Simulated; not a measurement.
Input and command of a calculation (plane waves; scalar-relativistic PAW potentials unless the input names others):

```yaml
crystal:
  lattice:
    - [2.12687532, 0.0, 0.0]
    - [-1.06343766, 1.84192806, 0.0]
    - [0.0, 0.0, 2.4309999]
  atoms:
    - { symbol: Mg, position: [0.0, 0.0, 0.0] }
    - { symbol: B, position: [0.3333333333, 0.6666666667, 0.5] }
    - { symbol: B, position: [0.6666666667, 0.3333333333, 0.5] }
basis:
  ecutwfc: 500
kpoints:
  mp_grid: { grid: [18, 18, 12] }
hamiltonian:
  xc: r2scan
scf:
  occupations: { method: gaussian, width: 0.1 }
  max_iter: 60
output:
  forces: true
  eigenvalues: true
  stress: true
relax:
  adjacent_minimum: "off"
  f_tol: 0.01
  max_steps: 30
  cell: { stress_tol: 0.1, fix: [volume] }
```

```bash
dft run input.yaml --threads 1 --pin off --max-ram 2560MiB --backend cpu --events-out ev --progress --plain --runs-dir out
```

Abridged log:
```
Basis set: ecut = 500 eV, 225 PW (Γ), exchange–correlation on 64×64×72 points (64 copies of the dense FFT grid, shifted against one another)
Bands: 12, of which v1, the nominal top of the filled ones, is band 8 counted from 1 (7 counted from 0)
Symmetry: 24 space group operations
k-points: 259 of 3888
SCF iter   1: F=—  HF=-2215.659020 eV  |F-HF|=—  |Δ(HF+E_count)|=         —  Δρ=3.68e-1  dr2=1.44e1  dr2_τ=3.86e0  ethr=1.77e-3  ⟨swp⟩=5.2  Hψ=19222  notcnv=0
SCF iter   2: F=—  HF=-2209.382074 eV  |F-HF|=—  |Δ(HF+E_count)|=    6.28e0  Δρ=7.12e-2  dr2=3.08e-1  dr2_τ=7.51e-2  ethr=1.77e-3  ⟨swp⟩=4.1  Hψ=10528  notcnv=0  defer=6
SCF iter   3: F=—  HF=-2209.487248 eV  |F-HF|=—  |Δ(HF+E_count)|=   1.05e-1  Δρ=2.79e-2  dr2=2.52e-2  dr2_τ=1.46e-3  ethr=1.77e-3  ⟨swp⟩=2.8  Hψ=7420  notcnv=0  defer=24
SCF iter   4: F=—  HF=-2209.524789 eV  |F-HF|=—  |Δ(HF+E_count)|=   3.75e-2  Δρ=2.71e-3  dr2=3.01e-4  dr2_τ=2.64e-5  ethr=1.57e-4  ⟨swp⟩=2.1  Hψ=6948  notcnv=0  defer=25
SCF iter   5: F=—  HF=-2209.525006 eV  |F-HF|=—  |Δ(HF+E_count)|=   2.17e-4  Δρ=2.94e-4  dr2=2.45e-6  dr2_τ=7.90e-7  ethr=1.88e-6  ⟨swp⟩=2.0  Hψ=5023  notcnv=0  defer=25
SCF iter   6: F=—  HF=-2209.525015 eV  |F-HF|=—  |Δ(HF+E_count)|=   9.06e-6  Δρ=9.68e-5  dr2=6.66e-7  dr2_τ=5.91e-8  ethr=6.25e-10  ⟨swp⟩=8.2  Hψ=20496  notcnv=0
SCF iter   7: F=-2209.525015 eV  HF=-2209.525015 eV  |F-HF|=2.99e-9  |Δ(HF+E_count)|=   1.96e-7  Δρ=8.21e-6  dr2=1.71e-9  dr2_τ=4.26e-10  ethr=6.25e-10  ⟨swp⟩=3.1  Hψ=12727  notcnv=0
SCF 1 converged in 7 iterations: F = -2209.525015 eV  dr2 = 1.71e-9
relax step   1: F+E_penalty+E_count = -2209.52501531 eV  Δ(F+E_penalty+E_count) = +0.000e0 eV  max|allowed force component| = 1.357e-16 eV/Å  Δτ_max = 0.0000 Å  P = +1210.139 GPa  Ω = 9.524 Å³  fix = [volume]  reactions: volume +1210.139 GPa (7 SCF iters, dr2 threshold 1.00e-7 eV, accepted)
Basis set: ecut = 500 eV, 237 PW (Γ), exchange–correlation on 64×64×72 points (64 copies of the dense FFT grid, shifted against one another)
Initial density: handed on by an earlier stage of this run
Initial wavefunctions: those handed on with the density
SCF iter   1: F=—  HF=-2209.680345 eV  |F-HF|=—  |Δ(HF+E_count)|=         —  Δρ=1.54e-3  dr2=6.35e-5  dr2_τ=4.08e-4  ethr=3.69e-7  ⟨swp⟩=2.1  Hψ=22530  notcnv=0
   ...
SCF iter   3: F=—  HF=-2211.994544 eV  |F-HF|=—  |Δ(HF+E_count)|=   1.56e-5  Δρ=1.51e-5  dr2=6.23e-9  dr2_τ=2.66e-9  ethr=1.39e-8  ⟨swp⟩=2.0  Hψ=5176  notcnv=0
SCF iter   4: F=—  HF=-2211.994544 eV  |F-HF|=—  |Δ(HF+E_count)|=   2.41e-7  Δρ=3.21e-6  dr2=6.04e-10  dr2_τ=1.31e-10  ethr=3.90e-11  ⟨swp⟩=2.0  Hψ=5180  notcnv=0
SCF iter   5: F=-2211.994544 eV  HF=-2211.994544 eV  |F-HF|=3.37e-11  |Δ(HF+E_count)|=  8.69e-11  Δρ=7.31e-7  dr2=1.24e-11  dr2_τ=3.42e-12  ethr=1.00e-12  ⟨swp⟩=5.7  Hψ=13620  notcnv=0
SCF 10 converged in 5 iterations: F = -2211.994544 eV  dr2 = 1.24e-11
SCF iter   1: F=—  HF=-2211.994552 eV  |F-HF|=—  |Δ(HF+E_count)|=         —  Δρ=1.26e-4  dr2=8.29e-7  dr2_τ=2.97e-7  ethr=5.29e-9  ⟨swp⟩=2.1  Hψ=20852  notcnv=0
SCF iter   2: F=-2211.994552 eV  HF=-2211.994552 eV  |F-HF|=5.37e-8  |Δ(HF+E_count)|=   2.22e-7  Δρ=5.28e-5  dr2=1.35e-7  dr2_τ=1.95e-9  ethr=1.87e-9  ⟨swp⟩=3.4  Hψ=12232  notcnv=0
SCF 11 converged in 2 iterations: F = -2211.994552 eV  dr2 = 1.35e-7
relax step  11: F+E_penalty+E_count = -2211.99455164 eV  Δ(F+E_penalty+E_count) = -7.852e-6 eV  max|allowed force component| = 2.606e-16 eV/Å  Δτ_max = 0.0000 Å  P = +1097.964 GPa  Ω = 9.524 Å³  energy of the carried Pulay correction = -1.092e-6 eV  fix = [volume]  reactions: volume +1097.964 GPa (2 SCF iters, dr2 threshold 3.00e-7 eV, accepted)
SCF iter   1: F=—  HF=-2211.994554 eV  |F-HF|=—  |Δ(HF+E_count)|=         —  Δρ=5.28e-5  dr2=1.35e-7  dr2_τ=1.92e-9  ethr=1.86e-8  ⟨swp⟩=3.2  Hψ=28287  notcnv=0
SCF iter   2: F=—  HF=-2211.994555 eV  |F-HF|=—  |Δ(HF+E_count)|=   3.91e-7  Δρ=2.27e-5  dr2=2.22e-8  dr2_τ=3.97e-10  ethr=8.45e-10  ⟨swp⟩=1.3  Hψ=3446  notcnv=0
SCF iter   3: F=-2211.994555 eV  HF=-2211.994555 eV  |F-HF|=8.37e-11  |Δ(HF+E_count)|=   4.87e-9  Δρ=1.67e-6  dr2=7.32e-11  dr2_τ=7.66e-12  ethr=1.00e-12  ⟨swp⟩=4.9  Hψ=16352  notcnv=0
SCF 12 converged in 3 iterations: F = -2211.994555 eV  dr2 = 7.32e-11
SCF converged after 3 iterations
Free energy (F): -2211.994555 eV
Harris-Foulkes:  -2211.994555 eV  (|F-HF|=8.37e-11)
Internal energy: -2211.992852 eV  (E = F + TS)
E sigma→0 (E₀):  -2211.993703 eV
Entropy (-TS):   -0.001703 eV (-0.568 meV/atom)
Fermi energy:    31.715341 eV
--- Forces (eV/Å), atoms counted from 1 ---
  atom   1  Mg     0.00000000     0.00000000     0.00000000
  atom   2  B      0.00000000     0.00000000     0.00000000
  atom   3  B      0.00000000     0.00000000     0.00000000
--- Stress (GPa, compression-positive) ---
     1097.974456       0.000000       0.000000
        0.000000    1097.974456       0.000000
        0.000000       0.000000    1097.929115
  P = ⅓ Tr σ = 1097.9593 GPa (10979.593 kbar)
--- Relaxed structure (10 steps of the walk, 10 accepted, 2 SCFs on fresh bases) ---
  F+E_penalty+E_count = -2211.99455451 eV   max|allowed force component| = 2.591e-16 eV/Å   (the final SCF, on the basis selected at the relaxed cell)
  cell:  # Å, volume = 9.5236 Å³
    - [2.42866814, 0.0, 0.0]
    - [-1.21433407, 2.10328831, 0.0]
    - [0.0, 0.0, 1.86437234]
  atoms:
    - { symbol: Mg, position: [0.0, 0.0, 0.0] }
    - { symbol: B, position: [0.33333333, 0.66666666, 0.5] }
    - { symbol: B, position: [0.66666666, 0.33333333, 0.5] }
```

The run was meant for a cell not far from equilibrium. Find the fault.

The fault is a lattice far too small (lattice vectors times 0.700). Setting it back cures it. The run converged all the same, with an energy at zero smearing 9.4 eV/atom above the reference's, pressure 1097.96 GPa, largest force 0.000 eV/Å, no gap on the mesh, so convergence alone doesn't show that an input is right. A reference run of the cell with lattice vectors 3.0384 0.0000 0.0000; -1.5192 2.6313 0.0000; 0.0000 0.0000 3.4729 Å and the atoms in their places converged, and the end of its own relaxation has pressure 4.81 GPa, largest force 0.000 eV/Å, no gap on the mesh (its cell was held, or driven to that pressure on purpose).

The run took 62 s on 1 thread of Arm Neoverse V1, with other jobs on the host, peak memory 0.34 GiB.